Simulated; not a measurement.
# Cu3Pd (P4/mmm): a series of runs, part 2 of 2

The steps go on from the part before.

## 4. Single point, LDA, 11.75 Å³/atom (volume scaled by 0.94)

input.yaml

```yaml
crystal:
  lattice:
    - [3.6215298439, 0.0, 0.0]
    - [0.0, 3.6215298439, 0.0]
    - [0.0, 0.0, 3.5843055718]
  atoms:
    - { symbol: Pd, position: [0.0, 0.0, 0.0] }
    - { symbol: Cu, position: [0.5, 0.5, 0.0] }
    - { symbol: Cu, position: [0.5, 0.0, 0.5] }
    - { symbol: Cu, position: [0.0, 0.5, 0.5] }
hamiltonian:
  xc: lda
  pseudopotentials: { kind: paw }
kpoints:
  mp_grid: { grid: [7, 7, 7] }
scf:
  occupations: { method: fermi_dirac, width: 0.05 }
output:
  forces: true
  stress: true
  eigenvalues: true
  write_density: true
  write_potential: true
  elf: true
  volumetric_format: npy
```

The run is started by

```bash
dft run input.yaml --threads 2 --pin off --max-ram 5632MiB --backend cpu --events-out ev --progress --plain --runs-dir out
```

Run time: 3.9 s. Hardware: 2 threads of Arm Neoverse V1, shared host; peak memory 0.36 GiB.

It converged, with:

```
Free energy            : -26512.1183 eV
Pressure               : 0.7 GPa
Band gap on the k mesh : none (metal or under the smearing width)
```

Caveat: the PAW data sets come from PBE, with cores solved anew for the run's functional, which leaves a small shift of forces and pressure.

## 5. Single point, LDA, 12.00 Å³/atom (volume scaled by 0.96)

input.yaml, as its differences from that of step 4:

```diff
@@ -2,5 +2,5 @@
   lattice:
-    - [3.6215298439, 0.0, 0.0]
-    - [0.0, 3.6215298439, 0.0]
-    - [0.0, 0.0, 3.5843055718]
+    - [3.6470344155, 0.0, 0.0]
+    - [0.0, 3.6470344155, 0.0]
+    - [0.0, 0.0, 3.609547992]
   atoms:
@@ -21,5 +21 @@
   eigenvalues: true
-  write_density: true
-  write_potential: true
-  elf: true
-  volumetric_format: npy
```

The run is started by

```bash
dft run input.yaml --threads 2 --pin off --max-ram 5632MiB --backend cpu --events-out ev --progress --plain --runs-dir out
```

It took 3.1 s on 2 threads of Arm Neoverse V1, shared host; peak memory 0.36 GiB.

Results (log left out):

```yaml
Free_energy: -26512.1100 eV
Pressure: -3.3 GPa
Band_gap_on_the_k_mesh: none (metal or under the smearing width)
```

Caveat: the PAW data sets come from PBE, with cores solved anew for the run's functional, which leaves a small shift of forces and pressure.

## 6. Single point, LDA, 12.25 Å³/atom (volume scaled by 0.98)

input.yaml, as its differences from that of step 5:

```diff
@@ -2,5 +2,5 @@
   lattice:
-    - [3.6470344155, 0.0, 0.0]
-    - [0.0, 3.6470344155, 0.0]
-    - [0.0, 0.0, 3.609547992]
+    - [3.6721871718, 0.0, 0.0]
+    - [0.0, 3.6721871718, 0.0]
+    - [0.0, 0.0, 3.6344422131]
   atoms:
```

Potentials or basis: built-in PAW.

The run is started by

```bash
dft run input.yaml --threads 2 --pin off --max-ram 5632MiB --backend cpu --events-out ev --progress --plain --runs-dir out
```

It took 3.1 s on 2 threads of Arm Neoverse V1, shared host; peak memory 0.36 GiB.

The run converged. Its results:

```yaml
Free_energy: -26512.0781 eV
Pressure: -6.8 GPa
Band_gap_on_the_k_mesh: none (metal or under the smearing width)
```

Caveat: the PAW data sets come from PBE, with cores solved anew for the run's functional, which leaves a small shift of forces and pressure.

## 7. Single point, LDA, 12.50 Å³/atom

input.yaml, as its differences from that of step 6:

```diff
@@ -2,5 +2,5 @@
   lattice:
-    - [3.6721871718, 0.0, 0.0]
-    - [0.0, 3.6721871718, 0.0]
-    - [0.0, 0.0, 3.6344422131]
+    - [3.697, 0.0, 0.0]
+    - [0.0, 3.697, 0.0]
+    - [0.0, 0.0, 3.659]
   atoms:
```

The run is started by

```bash
dft run input.yaml --threads 2 --pin off --max-ram 5632MiB --backend cpu --events-out ev --progress --plain --runs-dir out
```

It took 3.2 s on 2 threads of Arm Neoverse V1, shared host; peak memory 0.36 GiB.

It converged, with:

```
Free energy            : -26512.0254 eV
Pressure               : -9.9 GPa
Band gap on the k mesh : none (metal or under the smearing width)
```

Caveat: the PAW data sets come from PBE, with cores solved anew for the run's functional, which leaves a small shift of forces and pressure.

## 8. Single point, LDA, 12.75 Å³/atom (volume scaled by 1.02)

input.yaml, as its differences from that of step 7:

```diff
@@ -2,5 +2,5 @@
   lattice:
-    - [3.697, 0.0, 0.0]
-    - [0.0, 3.697, 0.0]
-    - [0.0, 0.0, 3.659]
+    - [3.7214841572, 0.0, 0.0]
+    - [0.0, 3.7214841572, 0.0]
+    - [0.0, 0.0, 3.6832324943]
   atoms:
```

The run is started by

```bash
dft run input.yaml --threads 2 --pin off --max-ram 5632MiB --backend cpu --events-out ev --progress --plain --runs-dir out
```

It took 3.1 s on 2 threads of Arm Neoverse V1, shared host; peak memory 0.36 GiB.

Results (log left out):

```
Free energy            : -26511.9546 eV
Pressure               : -12.7 GPa
Band gap on the k mesh : none (metal or under the smearing width)
```

Caveat: the PAW data sets come from PBE, with cores solved anew for the run's functional, which leaves a small shift of forces and pressure.

## 9. Single point, LDA, 13.00 Å³/atom (volume scaled by 1.04)

input.yaml, as its differences from that of step 8:

```diff
@@ -2,5 +2,5 @@
   lattice:
-    - [3.7214841572, 0.0, 0.0]
-    - [0.0, 3.7214841572, 0.0]
-    - [0.0, 0.0, 3.6832324943]
+    - [3.7456503159, 0.0, 0.0]
+    - [0.0, 3.7456503159, 0.0]
+    - [0.0, 0.0, 3.7071502586]
   atoms:
```

Potentials or basis: built-in PAW.

The run is started by

```bash
dft run input.yaml --threads 2 --pin off --max-ram 5632MiB --backend cpu --events-out ev --progress --plain --runs-dir out
```

Run time: 3.2 s. Hardware: 2 threads of Arm Neoverse V1, shared host; peak memory 0.37 GiB.

It converged, with:

```
Free energy            : -26511.8679 eV
Pressure               : -15.1 GPa
Band gap on the k mesh : none (metal or under the smearing width)
```

Caveat: the PAW data sets come from PBE, with cores solved anew for the run's functional, which leaves a small shift of forces and pressure.

## 10. Single point, LDA, 13.25 Å³/atom (volume scaled by 1.06)

input.yaml, as its differences from that of step 9:

```diff
@@ -2,5 +2,5 @@
   lattice:
-    - [3.7456503159, 0.0, 0.0]
-    - [0.0, 3.7456503159, 0.0]
-    - [0.0, 0.0, 3.7071502586]
+    - [3.7695086045, 0.0, 0.0]
+    - [0.0, 3.7695086045, 0.0]
+    - [0.0, 0.0, 3.7307633172]
   atoms:
@@ -21 +21,5 @@
   eigenvalues: true
+  write_density: true
+  write_potential: true
+  elf: true
+  volumetric_format: npy
```

The run is started by

```bash
dft run input.yaml --threads 2 --pin off --max-ram 5632MiB --backend cpu --events-out ev --progress --plain --runs-dir out
```

Run time: 4.5 s. Hardware: 2 threads of Arm Neoverse V1, shared host; peak memory 0.37 GiB.

It converged, with:

```
Free energy            : -26511.7672 eV
Pressure               : -17.1 GPa
Band gap on the k mesh : none (metal or under the smearing width)
```

Caveat: the PAW data sets come from PBE, with cores solved anew for the run's functional, which leaves a small shift of forces and pressure.

## 11. Equation of state, LDA

No new run: the results of the series are fitted here.

What came out:

```
Equilibrium volume                        : 11.79 Å³/atom (rough: see the caveat)
Bulk modulus at fixed shape and positions : 198 GPa (rough)
```

Energy against volume, from the lowest point:
```tsv
volume (Å³/atom)	energy (meV/atom)
11.752	0.00
12.003	2.08
12.253	10.07
12.503	23.22
12.753	40.93
13.003	62.61
13.253	87.78
```

Caveat: the minimum lies near or beyond the end of the volumes run; the cell was scaled at fixed shape and fractional positions, which overstates the stiffness of a crystal with free parameters, most of all of layers and chains.

## 12. Summary

```tsv
task	level	k mesh	atoms under strain	gap on the mesh (eV)
phonons	PBEsol	6 × 6 × 6	-	none
elastic constants	PBEsol	6 × 6 × 6	clamped	none
equation of state	LDA	7 × 7 × 7	-	-
```

Alike in all rows: potentials or basis built-in PAW; no spin polarisation; cell as given; cutoff (eV) 420; smearing fermi-dirac 0.05 eV.

Caveats: the PAW data sets come from PBE, with cores solved anew for the run's functional, which leaves a small shift of forces and pressure (some runs); the cell is more than 3 GPa from zero pressure, which shifts response properties (some runs); elastic constants of metals need much finer meshes, so these are rough (some runs); the minimum lies near or beyond the end of the volumes run (some runs); the cell was scaled at fixed shape and fractional positions, which overstates the stiffness of a crystal with free parameters, most of all of layers and chains (some runs).

Absolute energies hang on the potentials; compare differences alone.
